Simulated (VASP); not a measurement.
Write an ASE script for VASP 6.6.1 that does the following.

| Quantity | Value |
| --- | --- |
| Task | single point |
| Functional | PBE |
| Potentials or basis | VASP PAW PBE potentials, release 54 (Fe, B) |
| Cutoff | 520 eV |
| k mesh | 10 × 10 × 9 |
| Occupations | gaussian, width 0.05 eV |
| Spin | collinear spin, ferromagnetic start |
| Starting moments | [3.0, 3.0, 0.0, 0.0] μB |
| Further INCAR settings | ALGO = Fast; EDIFF = 1.00e-06 |

The structure of FeB lies in FeB.xyz:

```xyz
4
Lattice="1.4524512200 -3.7918952900 0.0000000000 1.4524512200 3.7918952900 0.0000000000 0.0000000000 0.0000000000 2.9207710200" Properties=species:S:1:pos:R:3 pbc="T T T"
Fe     1.4524512200      2.6864071989      0.7301927550
Fe     1.4524512200     -2.6864071989      2.1905782650
B      1.4524512200      0.5051543187      0.7301927550
B      1.4524512200     -0.5051543187      2.1905782650
```

The cell comes from a database or a generator and needn't be the stable form of this composition.

One way to write it, as run:

run.py

```python
from ase.calculators.vasp import Vasp
from ase.dft.bandgap import bandgap
from ase.io import read

atoms = read('FeB.xyz')
atoms.set_initial_magnetic_moments([3.0, 3.0, 0.0, 0.0])
calc = Vasp(
    directory='calc',
    xc='pbe',
    pp='PBE',
    setups='recommended',
    pp_version='54',
    prec='Accurate',
    encut=520,
    ediff=1e-06,
    ismear=0,
    sigma=0.05,
    lreal=False,
    lasph=True,
    nelm=120,
    algo='Fast',
    isif=2,
    lwave=False,
    lcharg=False,
    ispin=2,
    lorbit=11,
    lmaxmix=4,
    kpts=[10, 10, 9],
    gamma=True,
)
atoms.calc = calc

print('energy (eV):', atoms.get_potential_energy())
print('free energy (eV):', atoms.get_potential_energy(force_consistent=True))
print('forces (eV/A):')
print(atoms.get_forces())
print('stress (eV/A^3, Voigt):', atoms.get_stress())
print('Fermi level (eV):', calc.get_fermi_level())
print('moment (muB):', atoms.get_magnetic_moment())
print('site moments (muB):', atoms.get_magnetic_moments())
gap, top, bottom = bandgap(calc)
print('band gap (eV):', gap, 'from (spin, k, band)', top, 'to', bottom)
```

Potentials or basis: VASP PAW PBE potentials, release 54 (Fe, B).

Run with:

```bash
$ python run.py
```

Results of the run:

The pressure is 0.5 GPa, the largest force is 0.296 eV/Å and the band gap on the k mesh is none (metal or under the smearing width). The net moment is 3.03 μB per cell, the site moments are Fe +1.57; B -0.05 μB and the valence electrons inside the program's atomic spheres are Fe 7.57; B 1.94.

It took 4.3 min on 1 thread of Intel(R) Xeon(R) Platinum 8259CL CPU @ 2.50GHz (Skylake/Cascade Lake), on a shared host, peak memory 0.27 GiB.
